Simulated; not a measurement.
ZrRu:

```
CELL_PARAMETERS angstrom
3.25300 0.00000 0.00000
0.00000 3.25300 0.00000
0.00000 0.00000 3.25300
ATOMIC_POSITIONS crystal
Ru 0.00000 0.00000 0.00000
Zr 0.50000 0.50000 0.50000
```

| Property | Result |
| --- | --- |
| Program | unnamed code |
| Task | single point |
| Functional | PBE |
| Potentials or basis | built-in PAW |
| Cutoff | 420 eV (not typed: the program's choice for these potentials) |
| k mesh | 8 × 8 × 8 |
| Occupations | fermi-dirac, width 0.05 eV |
| Spin | no spin polarisation |

On this cell: pressure 2.5 GPa; largest force zero by symmetry; band gap on the k mesh none (metal or under the smearing width).

The same run follows on a disturbed copy (atoms moved at random, drawn with an rms of 0.05 Å):

```
CELL_PARAMETERS angstrom
3.25300 0.00000 0.00000
0.00000 3.25300 0.00000
0.00000 0.00000 3.25300
ATOMIC_POSITIONS crystal
Ru 0.99409 0.00654 0.98656
Zr 0.49729 0.50643 0.50579
```

Question: What changes?

Answer: The energy (extrapolated to zero smearing) moves by +6.6 meV/atom; pressure 2.8 GPa; largest force 0.414 eV/Å; band gap on the k mesh none (metal or under the smearing width).

Forces on the atoms (eV/Å):
```
Ru   0.068 -0.002  0.409
Zr  -0.068  0.002 -0.408
```

Time and hardware: of two timed runs behind this (PBE single point; inputs of 2 atoms), the shorter needed 0.95 s of wall time and the longer 6.1 s, on 2 threads of Arm Neoverse V2. Launch command: `dft run input.yaml --threads 2 --pin off --max-ram 5120MiB --backend cpu --events-out ev --progress --plain --runs-dir out`. The hosts were shared, so the times are rough. The program was a development build.
